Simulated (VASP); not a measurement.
# YB2C2 (P4/mbm) in VASP: single point with PBE

Aim: the single point of YB2C2 with PBE.

Program: VASP 6.6.1. These are calculated values, not measurements. Logs are shortened: lines on timing, memory, paths and dates and some standing lists are left out, and cuts for length are marked.

## (1) Starting point

It takes space group P4/mbm (No. 127, tetragonal). The conventional cell has a = 5.334 Å, b = 5.334 Å, c = 3.587 Å, α = 90.00°, β = 90.00°, γ = 90.00°. Around Y (site symmetry 4/m) lie 8 C at 2.69 Å and 8 B at 2.74 Å. B (site symmetry m2m) has 3 C at 1.52 to 1.60 Å as nearest neighbours. Around C (site symmetry m2m) lie 3 B at 1.52 to 1.60 Å.

The cell comes from a database or a generator and needn't be the stable form of this composition.

## (2) Single point, PBE

File INCAR:

```
ALGO     = Normal         # electronic algorithm
EDIFF    = 1E-6           # SCF threshold, eV
ENCUT    = 520            # plane-wave cutoff, eV
GGA      = PE             # functional
ISIF     = 2              # what is computed and relaxed
ISMEAR   = 0              # smearing method
LASPH    = T              # aspherical terms in the spheres
LCHARG   = F              # write CHGCAR
LREAL    = F              # projectors in reciprocal space
LWAVE    = F              # write WAVECAR
NBANDS   = 36             # bands
NELM     = 100            # most SCF steps
PREC     = Accurate       # precision mode
SIGMA    = 0.1            # smearing width, eV
```

File KPOINTS:

```
k-points
0
Gamma
  4 4 6
```

File POSCAR:

```
YB2C2
1.0
    5.3341240900      0.0000000000      0.0000000000
    0.0000000000      5.3341240900      0.0000000000
    0.0000000000      0.0000000000      3.5865716900
Y B C
2 4 4
Direct
    0.5000000000      0.5000000000      0.0000000000
    0.0000000000      0.0000000000      0.0000000000
    0.8636053200      0.3636053500      0.5000000000
    0.1363946600      0.6363946800      0.5000000000
    0.3636053500      0.1363946600      0.5000000000
    0.6363946800      0.8636053200      0.5000000000
    0.6622045000      0.1622045300      0.5000000000
    0.3377954700      0.8377955000      0.5000000000
    0.1622045300      0.3377954700      0.5000000000
    0.8377955000      0.6622045000      0.5000000000
```

Potentials or basis: VASP PAW PBE potentials, release 64 (Y_sv, B, C).

Run with:

```bash
$ cat potpaw_PBE.64/Y_sv/POTCAR potpaw_PBE.64/B/POTCAR potpaw_PBE.64/C/POTCAR > POTCAR
$ mpirun -np 1 vasp_std > vasp.out
```

OUTCAR:

```text
EDIFF = 1E-6
   ENCUT = 520
   GGA = PE
   ISIF = 2
   ISMEAR = 0
   LASPH = T
   LREAL = F
   NELM = 100
   PREC = Accurate

 ion  position               nearest neighbor table
   1  0.500  0.500  0.000-   7 2.69   7 2.69   9 2.69   9 2.69  10 2.69  10 2.69   8 2.69   8 2.69
                             3 2.74   3 2.74   6 2.74   6 2.74   5 2.74   5 2.74   4 2.74   4 2.74
   2  0.000  0.000  0.000-   8 2.69   8 2.69   9 2.69   9 2.69  10 2.69  10 2.69   7 2.69   7 2.69
                             4 2.74   4 2.74   6 2.74   6 2.74   5 2.74   5 2.74   3 2.74   3 2.74
   3  0.864  0.364  0.500-   7 1.52  10 1.60   9 1.60   4 2.06   1 2.74   1 2.74   2 2.74   2 2.74

   4  0.136  0.636  0.500-   8 1.52  10 1.60   9 1.60   3 2.06   2 2.74   2 2.74   1 2.74   1 2.74

   5  0.364  0.136  0.500-   9 1.52   7 1.60   8 1.60   6 2.06   1 2.74   1 2.74   2 2.74   2 2.74

   6  0.636  0.864  0.500-  10 1.52   8 1.60   7 1.60   5 2.06   1 2.74   2 2.74   1 2.74   2 2.74

   7  0.662  0.162  0.500-   3 1.52   5 1.60   6 1.60   1 2.69   1 2.69   2 2.69   2 2.69
   8  0.338  0.838  0.500-   4 1.52   5 1.60   6 1.60   2 2.69   2 2.69   1 2.69   1 2.69
   9  0.162  0.338  0.500-   5 1.52   4 1.60   3 1.60   2 2.69   1 2.69   1 2.69   2 2.69
  10  0.838  0.662  0.500-   6 1.52   3 1.60   4 1.60   2 2.69   1 2.69   1 2.69   2 2.69

  LATTYP: Found a simple tetragonal cell.
 ALAT       =     5.3341240900
 C/A-ratio  =     0.6723824998

  Lattice vectors:

 A1 = (   5.3341240900,   0.0000000000,   0.0000000000)
 A2 = (   0.0000000000,   5.3341240900,   0.0000000000)
 A3 = (   0.0000000000,   0.0000000000,   3.5865716900)

Analysis of symmetry for initial positions (statically):
=====================================================================
 Subroutine PRICEL returns:
 Original cell was already a primitive cell.

 Routine SETGRP: Setting up the symmetry group for a
 simple tetragonal supercell.

 Subroutine GETGRP returns: Found 16 space group operations
 (whereof  8 operations were pure point group operations)
 out of a pool of 16 trial point group operations.

The static configuration has the point symmetry C_4h.
 The point group associated with its full space group is D_4h.

Analysis of symmetry for dynamics (positions and initial velocities):
=====================================================================
 Subroutine PRICEL returns:
 Original cell was already a primitive cell.

 Routine SETGRP: Setting up the symmetry group for a
 simple tetragonal supercell.

 Subroutine GETGRP returns: Found 16 space group operations
 (whereof  8 operations were pure point group operations)
[... 131 lines left out ...]
   EMIN   =  10.00;   EMAX   =-10.00  energy-range for DOS
   EFERMI =   0.00;   METHOD = LEGACY
   ISMEAR =     0;   SIGMA  =   0.10  broadening in eV -4-tet -1-fermi 0-gaus
   EFERMI_NEDOS =   21; number of points for ismear=-14 and -15
   IALGO  =     38    algorithm
   IMIX   =      4    mixing-type and parameters
     AMIX     =   0.40;   BMIX     =  1.00
     AMIX_MAG =   1.60;   BMIX_MAG =  1.00
  volume/ion in A,a.u.               =      10.20        68.87
  Fermi-wavevector in a.u.,A,eV,Ry     =   1.290614  2.438906 22.663001  1.665684
  Thomas-Fermi vector in A             =   2.422434
   LORBIT       =      0    0 simple, 1 ext, 2 COOP (PROOUT), +10 PAW based schemes
   GGA     = PE    functional components
   LHFCALC =     F    Hartree Fock is set to
   AEXX    =    0.0000 exact exchange contribution
   IVDW    =     0    specifies the selected vdW correction
   LEPSILON=     F    determine dielectric tensor
   LRPA    =     F    only Hartree local field effects (RPA)
 non-spin polarized calculation
 Gauss-broadening in eV      SIGMA  =   0.10
  energy-cutoff  :      520.00
  volume of cell :      102.05
 maximum number of plane-waves:      2772
 NGX is ok and might be reduce to    40
   NGX = 19   NGY = 19   NGZ = 13

 number of electron      50.0000002 magnetization

 Free energy of the ion-electron system (eV)
  ---------------------------------------------------
  ext. energy  EPLUGINS =         0.00000000
  ---------------------------------------------------
  free energy    TOTEN  =       -81.14077511 eV

  energy without entropy =      -81.12967800  energy(sigma->0) =      -81.13522656

 E-fermi :   6.4728     XC(G=0): -11.3939

 val. band max:        6.4656693553   @ k =   0.5000   0.5000   0.5000
 cond. band min:       6.4748914824   @ k =   0.5000   0.2500   0.0000
 fundamental gap:      0.0092221270
 Fermi energy:         6.4727550728

 k-point     1 :       0.0000    0.0000    0.0000
  band No.  band energies     occupation
      1     -36.4132      2.00000
      2     -36.3862      2.00000
      3     -16.6107      2.00000
      4     -16.6107      2.00000
      5     -16.4660      2.00000
      6     -16.3979      2.00000
[... 925 lines left out ...]
     35      11.7515      0.00000
     36      11.7515      0.00000

------------------------ aborting loop because EDIFF is reached ----------------------------------------

  FORCE on cell =-STRESS in cart. coord.  units (eV):
  Direction    XX          YY          ZZ          XY          YZ          ZX
  --------------------------------------------------------------------------------------
  -------------------------------------------------------------------------------------
  Total        1.4878488      1.4878488     -0.6619310      0.0000000     -0.0000000     -0.0000000
  in kB       23.3595049     23.3595049    -10.3924401      0.0000000     -0.0000000     -0.0000000
  external PRESSURE =      12.1088566 kB  Pullay stress =       0.0000000 kB

 VOLUME and BASIS-vectors are now :
 -----------------------------------------------------------------------------
  energy-cutoff  :      520.00
  volume of cell :      102.05
      direct lattice vectors                 reciprocal lattice vectors
     5.334124090  0.000000000  0.000000000     0.187472204  0.000000000  0.000000000
     0.000000000  5.334124090  0.000000000     0.000000000  0.187472204  0.000000000
     0.000000000  0.000000000  3.586571690     0.000000000  0.000000000  0.278817792

 POSITION                                       TOTAL-FORCE (eV/Angst)
 -----------------------------------------------------------------------------------
      2.66706      2.66706      0.00000         0.000000     -0.000000      0.000000
      0.00000      0.00000      0.00000         0.000000     -0.000000      0.000000
      4.60658      1.93952      1.79329        -0.022987     -0.022987      0.000000
      0.72755      3.39461      1.79329         0.022987      0.022987      0.000000
      1.93952      0.72755      1.79329        -0.022987      0.022987     -0.000000
      3.39461      4.60658      1.79329         0.022987     -0.022987      0.000000
      3.53228      0.86522      1.79329        -0.024340     -0.024340      0.000000
      1.80184      4.46891      1.79329         0.024340      0.024340      0.000000
      0.86522      1.80184      1.79329        -0.024340      0.024340     -0.000000
      4.46891      3.53228      1.79329         0.024340     -0.024340      0.000000
 -----------------------------------------------------------------------------------
    total drift:                                0.000016     -0.000017     -0.000000

  FREE ENERGIE OF THE ION-ELECTRON SYSTEM (eV)
  ---------------------------------------------------
  free  energy   TOTEN  =       -81.1407751082 eV

  energy  without entropy=      -81.1296780035  energy(sigma->0) =      -81.13522656
```

Run time: 2.3 min. Hardware: 1 thread of AMD EPYC 7R43 (Zen 3), shared host; peak memory 0.21 GiB.

Results:

```yaml
Free_energy: -81.1408 eV
Pressure: 1.2 GPa
Largest_force: 0.034 eV/Å
Band_gap_on_the_k_mesh: none (metal or under the smearing width)
```

Forces in eV/Å, atoms in the order of the input:
```
Y    0.000  0.000  0.000
Y    0.000  0.000  0.000
B   -0.023 -0.023  0.000
B    0.023  0.023  0.000
B   -0.023  0.023  0.000
B    0.023 -0.023  0.000
C   -0.024 -0.024  0.000
C    0.024  0.024  0.000
C   -0.024  0.024  0.000
C    0.024 -0.024  0.000
```

Levels at points of the mesh, in eV from the Fermi level:
```tsv
k point	band 23	band 24	band 25	band 26	band 27	band 28
(0.00, 0.00, 0.00)	-2.03	-1.96	-0.98	0.86	1.51	1.51
(0.50, 0.00, 0.00)	-2.18	-2.18	0.34	0.34	1.94	1.94
(0.50, 0.50, 0.00)	-1.80	-1.80	-0.09	-0.09	2.98	2.98
(0.00, 0.00, 0.50)	-2.15	-2.15	-2.07	2.43	2.43	3.23
(0.50, 0.00, 0.50)	-3.10	-3.10	-1.32	-1.32	3.85	3.85
(0.50, 0.50, 0.50)	-3.40	-3.40	-0.01	-0.01	3.49	3.49
```
